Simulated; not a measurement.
Bands of TaAl3

```xyz
4
Lattice="-1.9206 1.9206 4.2701 1.9206 -1.9206 4.2701 1.9206 1.9206 -4.2701" Properties=species:S:1:pos:R:3 pbc="T T T"
Ta    0.0000    0.0000    4.2701
Al    0.0000    0.0000    0.0000
Al    0.0000    1.9206    2.1351
Al    1.9206    0.0000    2.1351
```

Atom numbers follow the list: Ta1, Al2, Al3, Al4.

The conventional cell has a = 3.841 Å, b = 3.841 Å, c = 8.540 Å, α = 90.00°, β = 90.00°, γ = 90.00°. Ta (atom 1) has 12 Al at 2.72 to 2.87 Å as nearest neighbours. Al (atom 2) is surrounded by 4 Ta at 2.72 Å and 8 Al at 2.87 Å. Al (atom 3) has 8 Al at 2.72 to 2.87 Å and 4 Ta at 2.87 Å as nearest neighbours.

The structure is an experimental refinement, used without relaxation.

Spin–orbit coupling is left out, though it moves levels of the heavy atoms by tenths of an eV or more.

Theory: DFT, PBE, all-electron LAPW, scalar-relativistic.

Settings: a Γ-centred 9×9×12 k mesh, Fermi–Dirac smearing of 0.05 eV, basis error target 1 meV/atom, no spin polarisation; this mesh doesn't keep the crystal's whole symmetry, which leaves small spurious terms.

Points in fractions of the reciprocal vectors of this cell: Γ (0, 0, 0), X (0, 0, 0.5), P (0.25, 0.25, 0.25), N (0, 0.5, 0), M (0.5, 0.5, -0.5), S (0.301, 0.699, -0.301), S0 (-0.301, 0.301, 0.301). The path joins them by straight lines in the order Γ–X–P–N–Γ–M–S–S0–Γ; legs that retrace an earlier one aren't tabulated. Energies are in eV from the Fermi level.

Metal or insulator at this level of theory?

No gap opens: metallic or semimetallic.

Tabulate bands 32 to 38, counted from the lowest band of the run, along the path.


| k (1/Å) | point | band 32 | band 33 | band 34 | band 35 | band 36 | band 37 | band 38 |
| --- | --- | --- | --- | --- | --- | --- | --- | --- |
| 0.00 | Γ | -2.86 | -2.25 | -2.25 | 0.16 | 1.28 | 1.28 | 1.71 |
| 0.29 |  | -3.06 | -2.96 | -1.69 | -1.34 | 1.62 | 1.69 | 1.75 |
| 0.58 |  | -3.45 | -3.10 | -2.67 | -1.55 | 1.10 | 1.97 | 2.30 |
| 0.87 |  | -4.19 | -3.11 | -2.53 | -1.93 | 0.20 | 2.26 | 2.37 |
| 1.16 | X | -4.18 | -3.43 | -3.09 | -2.16 | 1.12 | 2.10 | 2.42 |
| 1.25 |  | -4.41 | -3.12 | -3.05 | -2.20 | 1.05 | 2.00 | 2.10 |
| 1.34 |  | -4.75 | -2.96 | -2.58 | -2.32 | 0.70 | 1.59 | 2.10 |
| 1.43 |  | -4.99 | -2.83 | -2.48 | -2.01 | 0.13 | 1.46 | 2.10 |
| 1.52 | P | -5.08 | -2.66 | -2.66 | -1.70 | -0.20 | 1.44 | 2.10 |
| 1.73 |  | -4.00 | -3.17 | -2.63 | -1.56 | 0.43 | 1.23 | 2.05 |
| 1.93 |  | -4.08 | -2.57 | -2.55 | -1.15 | 0.65 | 1.55 | 2.38 |
| 2.14 |  | -3.56 | -2.40 | -1.60 | -0.62 | 0.95 | 1.63 | 2.83 |
| 2.34 | N | -3.32 | -2.27 | -1.34 | -0.33 | 1.60 | 1.62 | 2.54 |
| 2.57 |  | -3.24 | -2.12 | -1.38 | -0.76 | 0.84 | 2.18 | 2.25 |
| 2.79 |  | -3.04 | -1.88 | -1.62 | -1.14 | 0.23 | 1.75 | 2.83 |
| 3.01 |  | -2.91 | -2.11 | -2.11 | -0.54 | 0.68 | 1.75 | 2.14 |
| 3.24 | Γ | -2.86 | -2.25 | -2.25 | 0.16 | 1.28 | 1.28 | 1.71 |
| 3.42 |  | -2.16 | -2.16 | -1.99 | 0.18 | 1.14 | 1.14 | 1.34 |
| 3.61 |  | -1.92 | -1.92 | -1.07 | 0.25 | 0.74 | 0.75 | 1.06 |
| 3.79 |  | -1.59 | -1.59 | -1.16 | 0.24 | 0.24 | 0.32 | 2.10 |
| 3.97 | M | -1.39 | -1.39 | -1.30 | -0.04 | -0.04 | 0.36 | 2.90 |
| 4.14 |  | -2.09 | -1.51 | -0.44 | -0.21 | -0.02 | 0.48 | 3.17 |
| 4.30 |  | -2.16 | -1.78 | -0.61 | 0.01 | 0.25 | 0.80 | 3.30 |
| 4.46 |  | -2.04 | -1.93 | -1.05 | -0.02 | 0.78 | 1.27 | 2.76 |
| 4.63 | S | -2.20 | -1.83 | -1.42 | -0.23 | 1.24 | 1.87 | 2.50 |
| 4.83 |  | -2.47 | -2.25 | -1.41 | -0.33 | 1.44 | 1.81 | 2.58 |
| 5.03 |  | -3.32 | -2.27 | -1.34 | -0.33 | 1.60 | 1.62 | 2.54 |
| 5.23 |  | -2.47 | -2.25 | -1.41 | -0.33 | 1.44 | 1.81 | 2.58 |
| 5.43 | S0 | -2.20 | -1.83 | -1.42 | -0.23 | 1.24 | 1.87 | 2.50 |
| 5.68 |  | -2.33 | -2.14 | -1.81 | -0.88 | 1.46 | 1.91 | 2.74 |
| 5.93 |  | -3.16 | -2.07 | -1.65 | -1.59 | 0.55 | 1.51 | 3.79 |
| 6.17 |  | -3.01 | -2.24 | -2.08 | -0.74 | 0.63 | 1.69 | 2.47 |
| 6.42 | Γ | -2.86 | -2.25 | -2.25 | 0.16 | 1.28 | 1.28 | 1.71 |

Run time: the run behind this (4 atoms in its input) took 3.1 min of wall time on one thread (processor not recorded). The program was a development build.
